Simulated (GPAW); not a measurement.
# MgSe (P6_3mc) in GPAW: reference runs

Aim: a first look at MgSe with PBE, on the cell as given and on a disturbed one.

Program: GPAW 26.7.0. These are calculated values, not measurements. Logs are shortened: lines on timing, memory, paths and dates and some standing lists are left out, and cuts for length are marked. The log counts tension as positive stress, the text compression.

## Step 1: The structure

Symmetry: P6_3mc, No. 186, hexagonal system. Conventional cell: a = 4.221 Å, b = 4.221 Å, c = 6.817 Å, α = 90.00°, β = 90.00°, γ = 120.00°. Around Se (site symmetry 3m) lie 4 Mg at 2.57 to 2.58 Å. Mg (site symmetry 3m) has 4 Se at 2.57 to 2.58 Å as nearest neighbours.

The cell comes from a database or a generator and needn't be the stable form of this composition.

## Step 2: Single point, PBE

File run.py:

```python
from ase import Atoms
from ase.dft.bandgap import bandgap
from ase.io import write
from ase.units import Bohr, GPa
from gpaw import GPAW, PW
from gpaw.elf import elf_from_dft_calculation

atoms = Atoms(['Se', 'Se', 'Mg', 'Mg'],
              cell=[[4.2214672133, 0.0, 0.0],
                    [-2.1107336067, 3.655897848, 0.0],
                    [0.0, 0.0, 6.81671783]],
              scaled_positions=[[0.3333333333, 0.6666666667, 0.37668776],
                                [0.6666666667, 0.3333333333, 0.87668776],
                                [0.3333333333, 0.6666666667, 0.99831224],
                                [0.6666666667, 0.3333333333, 0.49831224]],
              pbc=True)

calc = GPAW(mode=PW(800),
            xc='PBE',
            kpts={'size': (7, 7, 4), 'gamma': True},
            occupations={'name': 'fermi-dirac', 'width': 0.05},
            nbands=28,
            convergence={'density': 1e-05, 'energy': 1e-05},
            maxiter=150,
            txt='gpaw.txt')
atoms.calc = calc
energy = atoms.get_potential_energy()
forces = atoms.get_forces()
stress = atoms.get_stress()
calc.write('gs.gpw')
write('result.traj', atoms)
print(f'Energy: {energy:.6f} eV')
print('Forces (eV/A):')
print(forces.round(4))
print('Stress (GPa):', (stress / GPa).round(3))
print('Fermi level:', round(calc.get_fermi_level(), 4), 'eV')
print(f'Gap: {bandgap(calc)[0]:.4f} eV, direct: {bandgap(calc, direct=True)[0]:.4f} eV')

# fields on the real-space grid
write('density.cube', atoms, data=calc.get_pseudo_density() * Bohr**3)
write('potential.cube', atoms, data=calc.get_electrostatic_potential())
write('elf.cube', atoms, data=elf_from_dft_calculation(calc).data)
```

Potentials or basis: GPAW PAW data sets (gpaw-data 1.2.1), pw.

On the command line:

```
> OMP_NUM_THREADS=1 python run.py
```

gpaw.txt:

```text
__  _  _
 | _ |_)|_||  |
 |__||  | ||/\| - 26.7.0

Input parameters:
  mode=PW(ecut=800.0),
  convergence={'density': 1e-05, 'energy': 1e-05},
  kpts=MonkhorstPack(size=(7, 7, 4), gamma=True),
  maxiter=150,
  nbands=28,
  occupations=Occupations(name='fermi-dirac', width=0.05),
  xc=XC(name='PBE')

Diagonalizing LCAO Hamiltonian
Converting LCAO to pw mode

        Mg
            Se

            Mg
        Se

Atoms  # Å, Bohr magnetons
|   | symbol |         x |        y |        z |    initial magnetic moments |
|---|--------|-----------|----------|----------|-----------------------------|
| 0 |     Se | -0.000000 | 2.437265 | 2.567774 | ( 0.0000,  0.0000,  0.0000) |
| 1 |     Se |  2.110734 | 1.218633 | 5.976133 | ( 0.0000,  0.0000,  0.0000) |
| 2 |     Mg | -0.000000 | 2.437265 | 6.805213 | ( 0.0000,  0.0000,  0.0000) |
| 3 |     Mg |  2.110734 | 1.218633 | 3.396854 | ( 0.0000,  0.0000,  0.0000) |

Unit cell  # Å
| periodic |         x |        y |        z |  lengths |     angles |
|----------|-----------|----------|----------|----------|------------|
|      yes |  4.221467 | 0.000000 | 0.000000 | 4.221467 |  90.000000 |
|      yes | -2.110734 | 3.655898 | 0.000000 | 4.221467 |  90.000000 |
|      yes |  0.000000 | 0.000000 | 6.816718 | 6.816718 | 120.000000 |

Number of symmetries: 6
Symmetry operations  # r_c * U_cc + t_c -> r_c
|   | kind |            matrix            |
|---|------|------------------------------|
| 0 |  σ   |  1, 1, 0,  0,-1, 0,  0, 0, 1 |
| 1 |  E   |  1, 0, 0,  0, 1, 0,  0, 0, 1 |
| 2 |  C3  |  0, 1, 0, -1,-1, 0,  0, 0, 1 |
| 3 |  σ   |  0,-1, 0, -1, 0, 0,  0, 0, 1 |
| 4 |  σ   | -1, 0, 0,  1, 1, 0,  0, 0, 1 |
| 5 |  C3  | -1,-1, 0,  1, 0, 0,  0, 0, 1 |

BZ-sampling:
  Number of BZ points: 196
  Number of IBZ points: 28

  Monkhorst-Pack size: [7, 7, 4]
  Monkhorst-Pack shift: [0.0, 0.0, 0.125]

K-points  # in reciprocal-cell coordinates
|     |                                coordinates |     weight |
|-----|--------------------------------------------|------------|
|   0 | (  0.00000000,   0.00000000,   0.00000000) | 0.00510204 |
|   1 | (  0.00000000,   0.00000000,   0.25000000) | 0.01020408 |
|   2 | (  0.00000000,   0.00000000,   0.50000000) | 0.00510204 |
|   3 | (  0.14285714,   0.00000000,  -0.25000000) | 0.03061224 |
|   4 | (  0.14285714,   0.00000000,   0.00000000) | 0.03061224 |
|   5 | (  0.14285714,   0.00000000,   0.25000000) | 0.03061224 |
|   6 | (  0.14285714,   0.00000000,   0.50000000) | 0.03061224 |
|   7 | (  0.28571429,  -0.14285714,   0.00000000) | 0.03061224 |
|   8 | (  0.28571429,  -0.14285714,   0.25000000) | 0.06122449 |
|   9 | (  0.28571429,  -0.14285714,   0.50000000) | 0.03061224 |
| ... |                                            |            |
|  27 | (  0.42857143,   0.42857143,   0.50000000) | 0.03061224 |

Plane wave coefficients: 5425
Cutoff: 800.0 eV

Spin-components: 1 (collinear spins)
Bands:           28
Projectors:      20
Spin-degeneracy: 2
Datatype:        complex128

Parallelization:
  kpt:    1
  domain: 1
  band:   1

Density:
  Valence electrons: 32.0
  Components: 1
  Grid points: [28 28 45]
  Charge: 0.0  # |e|

Potential:
  Grid points: [28 28 45]

species:
  Se:
    name:    Selenium
    Z:       34.0
    valence: 6
    core:    28
    charge:  0.0  # [|e|]
    compensation charges:
      type: gauss
      rc: 0.27  # [Å]
      lmax: 2
    cutoffs:
      filter: 1.77  # [Å]
      core: 2.67  # [Å]
    projectors
    | kind |    occ | energy [eV] | rcut [Å] |
    |------|--------|-------------|----------|
    |   4s |  2.000 |     -17.277 |    0.847 |
    |   4p |  4.000 |      -6.512 |    1.005 |
    |    s |        |       9.935 |    0.847 |
    |    p |        |      20.699 |    1.005 |
    |    d |        |       0.000 |    0.847 |

    Using partial waves for Se as LCAO basis

  Mg:
    name:    Magnesium
    Z:       12.0
    valence: 10
    core:    2
    charge:  0.0  # [|e|]
    compensation charges:
      type: gauss
      rc: 0.33  # [Å]
      lmax: 2
    cutoffs:
      filter: 1.86  # [Å]
      core: 0.54  # [Å]
    projectors
    | kind |    occ | energy [eV] | rcut [Å] |
    |------|--------|-------------|----------|
    |   2s |  2.000 |     -79.840 |    1.090 |
    |   3s |  2.000 |      -4.705 |    1.090 |
    |   2p |  6.000 |     -46.613 |    1.085 |
    |   3p |  0.000 |      -1.330 |    1.085 |
    |    d |        |       0.000 |    1.037 |

    Using partial waves for Mg as LCAO basis

Reference energy: -143106.354038  # eV

eigensolver:
  PPCG
  Converge bands: occupied
  niter=2

density mixing:
  MSR1-Mixer
  Pratt-step length: 0.05
  Maximum mixing coefficient: 0.75
  Old densities: 10
  SVD Regularization: 0.005
  Good broyden scale: 1.0
  Trust region scale: 1.0
  Backstep threshold: 4.0
  History deletion threshold: 6.0
  Fourier metric: weight=20.0, sigma=0.015

occupation numbers:
  Fermi-Dirac:
    width: 0.0500  # eV

poisson solver:
  ecut: 6400.0  # eV

xc functional:
  name: PBE with 2 nearest neighbor stencil

convergence criteria:
- Maximum integral of absolute [dens]ity change: 1e-05 electrons / valence electron
- Maximum [total energy] change in last 3 cyles: 1e-05 eV / valence electron
- Maximum integral of absolute [eigenst]ate change: 4e-08 eV^2 / valence electron
maximum number of iterations: 150

SCF iterations
|iter     | |      energy | eigst |  dens |
|---------|-|-------------|-------|-------|
|iter:   1| |  -15.757293 | +0.13 |       |
|iter:   2| |  -15.651562 | -1.81 | -1.11 |
|iter:   3| |  -15.245654 | -1.46 | -1.15 |
|iter:   4| |  -15.260526 | -3.05 | -1.77 |
|iter:   5| |  -15.263867 | -3.41 | -2.20 |
|iter:   6| |  -15.263915 | -5.20 | -3.25 |
|iter:   7| |  -15.263923c| -6.20 | -3.66 |
|iter:   8| |  -15.263923c| -7.30 | -4.56 |
|iter:   9| |  -15.263923c| -7.55c| -5.07c|

Converged in 9 steps
Energy contributions relative to reference atoms: (reference = -143106.354038)

Energy contributions:
  Kinetic:          20.041970
  Coulomb:         -17.914019
  Zero:             -0.090346
  External:          0.000000
  Xc:              -17.301529
  Entropy:          -0.000000
  Spinorbit:         0.000000
  ----------------------------
  Free energy:     -15.263923
  Extrapolated:    -15.263923

dipole moment: (0.000014, 0.000028, 13.585792)  # |e|*Ang

Fermi level: 3.041
Eigenvalues  # (at kpt = [0.000, 0.000, 0.000])
| band index |      eig [eV] | occ [0-2] |
|------------|---------------|-----------|
|          0 |       -72.500 |     2.000 |
|        ... |               |           |
|          8 |        -9.597 |     2.000 |
|          9 |        -9.016 |     2.000 |
|         10 |        -1.185 |     2.000 |
|         11 |         1.562 |     2.000 |
|         12 |         1.562 |     2.000 |
|         13 |         2.000 |     2.000 |
[... 8 lines left out ...]
|         22 |         9.896 |     0.000 |
|         23 |        10.812 |     0.000 |
|        ... |               |           |
|         27 |        12.861 |     0.000 |

Gap: 2.676 eV
Transition (v -> c):
  (s=0, k=0, n=15, [0.00, 0.00, 0.00]) -> (s=0, k=0, n=16, [0.00, 0.00, 0.00])
No difference between direct/indirect transitions

Forces  # eV/Ang
|        x |        y |        z |
|----------|----------|----------|
|  0.00000 |  0.00000 |  0.01063 |  # Se   0
|  0.00000 | -0.00000 |  0.01066 |  # Se   1
| -0.00000 |  0.00000 | -0.01060 |  # Mg   2
| -0.00000 | -0.00000 | -0.01067 |  # Mg   3

Stress tensor  # eV/Ang^3
|         x |         y |         z |
|-----------|-----------|-----------|
| -0.007007 | -0.000000 |  0.000000 |
| -0.000000 | -0.007007 |  0.000000 |
|  0.000000 |  0.000000 | -0.006827 |

# Writing to gs.gpw (mode='')
```

Wall time 65 s (1 thread of Intel Xeon at 2.70GHz, shared host); peak memory 0.29 GiB.

Results:

- Free energy: -15.2639 eV
- Pressure: 1.1 GPa
- Largest force: 0.011 eV/Å
- Band gap on the k mesh: 2.68 eV, direct

Forces on the atoms (eV/Å):
```
Se   0.000  0.000  0.011
Se   0.000  0.000  0.011
Mg   0.000  0.000 -0.011
Mg   0.000  0.000 -0.011
```

Levels at points of the mesh, in eV from the valence-band top:
| k point | band 13 | band 14 | band 15 | band 16 | band 17 | band 18 | band 19 | band 20 |
| --- | --- | --- | --- | --- | --- | --- | --- | --- |
| (0.00, 0.00, 0.00) | -0.50 | -0.06 | -0.06 | 0.00 | 2.68 | 3.94 | 6.81 | 6.81 |
| (0.00, 0.00, 0.50) | -0.29 | -0.29 | -0.29 | -0.29 | 4.19 | 4.19 | 6.99 | 6.99 |

Expect the measured gap to be larger: semilocal functionals such as PBE lack the derivative discontinuity.

## Step 3: Single point, PBE (atoms moved at random, drawn with an rms of 0.05 Å)

File run.py:

```python
from ase import Atoms
from ase.dft.bandgap import bandgap
from ase.io import write
from ase.units import GPa
from gpaw import GPAW, PW

atoms = Atoms(['Se', 'Se', 'Mg', 'Mg'],
              cell=[[4.2214672133, 0.0, 0.0],
                    [-2.1107336067, 3.655897848, 0.0],
                    [0.0, 0.0, 6.81671783]],
              scaled_positions=[[0.326858, 0.668967, 0.375195],
                                [0.659413, 0.323758, 0.871267],
                                [0.327806, 0.663108, 0.997355],
                                [0.67157, 0.341181, 0.500938]],
              pbc=True)

calc = GPAW(mode=PW(800),
            xc='PBE',
            kpts={'size': (7, 7, 4), 'gamma': True},
            occupations={'name': 'fermi-dirac', 'width': 0.05},
            nbands=28,
            convergence={'density': 1e-05, 'energy': 1e-05},
            maxiter=150,
            txt='gpaw.txt')
atoms.calc = calc
energy = atoms.get_potential_energy()
forces = atoms.get_forces()
stress = atoms.get_stress()
calc.write('gs.gpw')
write('result.traj', atoms)
print(f'Energy: {energy:.6f} eV')
print('Forces (eV/A):')
print(forces.round(4))
print('Stress (GPa):', (stress / GPa).round(3))
print('Fermi level:', round(calc.get_fermi_level(), 4), 'eV')
print(f'Gap: {bandgap(calc)[0]:.4f} eV, direct: {bandgap(calc, direct=True)[0]:.4f} eV')
```

Potentials or basis: GPAW PAW data sets (gpaw-data 1.2.1), pw.

On the command line:

```
> OMP_NUM_THREADS=1 python run.py
```

gpaw.txt:

```text
__  _  _
 | _ |_)|_||  |
 |__||  | ||/\| - 26.7.0

Input parameters:
  mode=PW(ecut=800.0),
  convergence={'density': 1e-05, 'energy': 1e-05},
  kpts=MonkhorstPack(size=(7, 7, 4), gamma=True),
  maxiter=150,
  nbands=28,
  occupations=Occupations(name='fermi-dirac', width=0.05),
  xc=XC(name='PBE')

Diagonalizing LCAO Hamiltonian
Converting LCAO to pw mode

        Mg
            Se

            Mg
        Se

Atoms  # Å, Bohr magnetons
|   | symbol |         x |        y |        z |    initial magnetic moments |
|---|--------|-----------|----------|----------|-----------------------------|
| 0 |     Se | -0.032191 | 2.445675 | 2.557598 | ( 0.0000,  0.0000,  0.0000) |
| 1 |     Se |  2.100323 | 1.183626 | 5.939181 | ( 0.0000,  0.0000,  0.0000) |
| 2 |     Mg | -0.015822 | 2.424255 | 6.798688 | ( 0.0000,  0.0000,  0.0000) |
| 3 |     Mg |  2.114869 | 1.247323 | 3.414753 | ( 0.0000,  0.0000,  0.0000) |

Unit cell  # Å
| periodic |         x |        y |        z |  lengths |     angles |
|----------|-----------|----------|----------|----------|------------|
|      yes |  4.221467 | 0.000000 | 0.000000 | 4.221467 |  90.000000 |
|      yes | -2.110734 | 3.655898 | 0.000000 | 4.221467 |  90.000000 |
|      yes |  0.000000 | 0.000000 | 6.816718 | 6.816718 | 120.000000 |

Number of symmetries: 1
Symmetry operations  # r_c * U_cc + t_c -> r_c
|   | kind |            matrix            |
|---|------|------------------------------|
| 0 |  E   |  1, 0, 0,  0, 1, 0,  0, 0, 1 |

BZ-sampling:
  Number of BZ points: 196
  Number of IBZ points: 99

  Monkhorst-Pack size: [7, 7, 4]
  Monkhorst-Pack shift: [0.0, 0.0, 0.125]

K-points  # in reciprocal-cell coordinates
|     |                                coordinates |     weight |
|-----|--------------------------------------------|------------|
|   0 | (  0.00000000,   0.00000000,   0.00000000) | 0.00510204 |
|   1 | (  0.00000000,   0.00000000,   0.25000000) | 0.01020408 |
|   2 | (  0.00000000,   0.00000000,   0.50000000) | 0.00510204 |
|   3 | (  0.00000000,   0.14285714,  -0.25000000) | 0.01020408 |
|   4 | (  0.00000000,   0.14285714,   0.00000000) | 0.01020408 |
|   5 | (  0.00000000,   0.14285714,   0.25000000) | 0.01020408 |
|   6 | (  0.00000000,   0.14285714,   0.50000000) | 0.01020408 |
|   7 | (  0.00000000,   0.28571429,  -0.25000000) | 0.01020408 |
|   8 | (  0.00000000,   0.28571429,   0.00000000) | 0.01020408 |
|   9 | (  0.00000000,   0.28571429,   0.25000000) | 0.01020408 |
| ... |                                            |            |
|  98 | (  0.42857143,   0.42857143,   0.50000000) | 0.01020408 |

Plane wave coefficients: 5425
Cutoff: 800.0 eV

Spin-components: 1 (collinear spins)
Bands:           28
Projectors:      20
Spin-degeneracy: 2
Datatype:        complex128

Parallelization:
  kpt:    1
  domain: 1
  band:   1

Density:
  Valence electrons: 32.0
  Components: 1
  Grid points: [28 28 45]
  Charge: 0.0  # |e|

Potential:
  Grid points: [28 28 45]

species:
  Se:
    name:    Selenium
    Z:       34.0
    valence: 6
    core:    28
    charge:  0.0  # [|e|]
    compensation charges:
      type: gauss
      rc: 0.27  # [Å]
      lmax: 2
    cutoffs:
      filter: 1.77  # [Å]
      core: 2.67  # [Å]
    projectors
    | kind |    occ | energy [eV] | rcut [Å] |
    |------|--------|-------------|----------|
    |   4s |  2.000 |     -17.277 |    0.847 |
    |   4p |  4.000 |      -6.512 |    1.005 |
    |    s |        |       9.935 |    0.847 |
    |    p |        |      20.699 |    1.005 |
    |    d |        |       0.000 |    0.847 |

    Using partial waves for Se as LCAO basis

  Mg:
    name:    Magnesium
    Z:       12.0
    valence: 10
    core:    2
    charge:  0.0  # [|e|]
    compensation charges:
      type: gauss
      rc: 0.33  # [Å]
      lmax: 2
    cutoffs:
      filter: 1.86  # [Å]
      core: 0.54  # [Å]
    projectors
    | kind |    occ | energy [eV] | rcut [Å] |
    |------|--------|-------------|----------|
    |   2s |  2.000 |     -79.840 |    1.090 |
    |   3s |  2.000 |      -4.705 |    1.090 |
    |   2p |  6.000 |     -46.613 |    1.085 |
    |   3p |  0.000 |      -1.330 |    1.085 |
    |    d |        |       0.000 |    1.037 |

    Using partial waves for Mg as LCAO basis

Reference energy: -143106.354038  # eV

eigensolver:
  PPCG
  Converge bands: occupied
  niter=2

density mixing:
  MSR1-Mixer
  Pratt-step length: 0.05
  Maximum mixing coefficient: 0.75
  Old densities: 10
  SVD Regularization: 0.005
  Good broyden scale: 1.0
  Trust region scale: 1.0
  Backstep threshold: 4.0
  History deletion threshold: 6.0
  Fourier metric: weight=20.0, sigma=0.015

occupation numbers:
  Fermi-Dirac:
    width: 0.0500  # eV

poisson solver:
  ecut: 6400.0  # eV

xc functional:
  name: PBE with 2 nearest neighbor stencil

convergence criteria:
- Maximum integral of absolute [dens]ity change: 1e-05 electrons / valence electron
- Maximum [total energy] change in last 3 cyles: 1e-05 eV / valence electron
- Maximum integral of absolute [eigenst]ate change: 4e-08 eV^2 / valence electron
maximum number of iterations: 150

SCF iterations
|iter     | |      energy | eigst |  dens |
|---------|-|-------------|-------|-------|
|iter:   1| |  -15.745904 | +0.13 |       |
|iter:   2| |  -15.639562 | -1.81 | -1.11 |
|iter:   3| |  -15.231313 | -1.46 | -1.15 |
|iter:   4| |  -15.246152 | -3.04 | -1.77 |
|iter:   5| |  -15.249489 | -3.41 | -2.20 |
|iter:   6| |  -15.249538 | -5.16 | -3.25 |
|iter:   7| |  -15.249545c| -6.06 | -3.65 |
|iter:   8| |  -15.249545c| -6.77 | -4.02 |
|iter:   9| |  -15.249545c| -7.63c| -5.01c|

Converged in 9 steps
Energy contributions relative to reference atoms: (reference = -143106.354038)

Energy contributions:
  Kinetic:          20.177879
  Coulomb:         -18.021417
  Zero:             -0.090544
  External:          0.000000
  Xc:              -17.315463
  Entropy:          -0.000000
  Spinorbit:         0.000000
  ----------------------------
  Free energy:     -15.249545
  Extrapolated:    -15.249545

dipole moment: (-0.124114, -0.034753, 13.068069)  # |e|*Ang

Fermi level: 3.030
Eigenvalues  # (at kpt = [0.000, 0.000, 0.000])
| band index |      eig [eV] | occ [0-2] |
|------------|---------------|-----------|
|          0 |       -72.543 |     2.000 |
|        ... |               |           |
|          8 |        -9.600 |     2.000 |
|          9 |        -9.010 |     2.000 |
|         10 |        -1.217 |     2.000 |
|         11 |         1.549 |     2.000 |
|         12 |         1.600 |     2.000 |
|         13 |         1.990 |     2.000 |
[... 8 lines left out ...]
|         22 |         9.977 |     0.000 |
|         23 |        10.728 |     0.000 |
|        ... |               |           |
|         27 |        12.770 |     0.000 |

Gap: 2.683 eV
Transition (v -> c):
  (s=0, k=0, n=15, [0.00, 0.00, 0.00]) -> (s=0, k=0, n=16, [0.00, 0.00, 0.00])
No difference between direct/indirect transitions

Forces  # eV/Ang
|        x |        y |        z |
|----------|----------|----------|
|  0.18706 |  0.08786 |  0.00777 |  # Se   0
| -0.02610 |  0.12225 |  0.30725 |  # Se   1
|  0.01955 | -0.10328 | -0.03162 |  # Mg   2
| -0.18056 | -0.10690 | -0.28344 |  # Mg   3

Stress tensor  # eV/Ang^3
|         x |         y |         z |
|-----------|-----------|-----------|
| -0.004868 | -0.002037 |  0.001122 |
| -0.002037 | -0.005767 |  0.001557 |
|  0.001122 |  0.001557 | -0.011247 |

# Writing to gs.gpw (mode='')
```

Run time: 4.4 min. Hardware: 1 thread of Intel Xeon at 2.70GHz, shared host; peak memory 0.55 GiB.

Results:

| Quantity | Value |
| --- | --- |
| Free energy | -15.2495 eV |
| Pressure | 1.2 GPa |
| Largest force | 0.353 eV/Å |
| Band gap on the k mesh | 2.68 eV, direct |

Forces on the atoms (eV/Å):
```
Se   0.187  0.088  0.008
Se  -0.026  0.122  0.307
Mg   0.020 -0.103 -0.032
Mg  -0.181 -0.107 -0.283
```
